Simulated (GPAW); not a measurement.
Runs of GPAW 26.7.0 on Ge. Symmetry: I4_1/amd, No. 141, tetragonal system. The conventional cell has a = 5.149 Å, b = 5.149 Å, c = 2.795 Å, α = 90.00°, β = 90.00°, γ = 90.00°. Ge (site symmetry -4m2) is surrounded by 6 Ge at 2.67 to 2.79 Å. This isn't the form of Ge at room conditions, which is diamond.

| task | level | potentials or basis | cell | band path | band points | eigensolver | optimizer | fmax | pressure (GPa) |
| --- | --- | --- | --- | --- | --- | --- | --- | --- | --- |
| band structure | LDA | the program's PAW data sets (release 1.2.1) made for this functional, pw | as given | GXMGZPNZ1M,XP | 80 | - | - | - | (a) |
| band structure | BLYP | PAW data sets generated in the run's folder for this functional, pw | as given | GXMGZPNZ1M,XP | 80 | davidson | - | - | 9.6 |
| band structure | r2SCAN | GPAW PAW data sets (gpaw-data 1.2.1), pw | as given | GXMGZPNZ1M,XP | 100 | - | - | - | 0.2 |
| relaxation of cell and atoms | BLYP | PAW data sets generated in the run's folder for this functional, pw | relaxed | - | - | davidson | BFGS | 0.02 eV/Å | 0.0 |

Alike in all rows: no spin polarisation; k mesh 11 × 11 × 11; cutoff (eV) 600; smearing fermi-dirac 0.05 eV.

Question: Fill in the values left out.

Answer: (a) -2.5.

Caveats: the PAW data sets were made with another functional, which shifts forces and pressure a little (some runs); the real-space grid changes only in steps as the cell moves (some runs).

Runs at the PBE level aren't shown here.

Wall time of the runs with 2 atoms in the input: BLYP band structure, 48 s; LDA band structure, 49 s; BLYP cell relaxation, 2.6 min; r2SCAN band structure, 4.7 min. They ran on one thread of Arm Neoverse V1. Each time covers all that its run computed. The hosts were shared, so the times are rough.
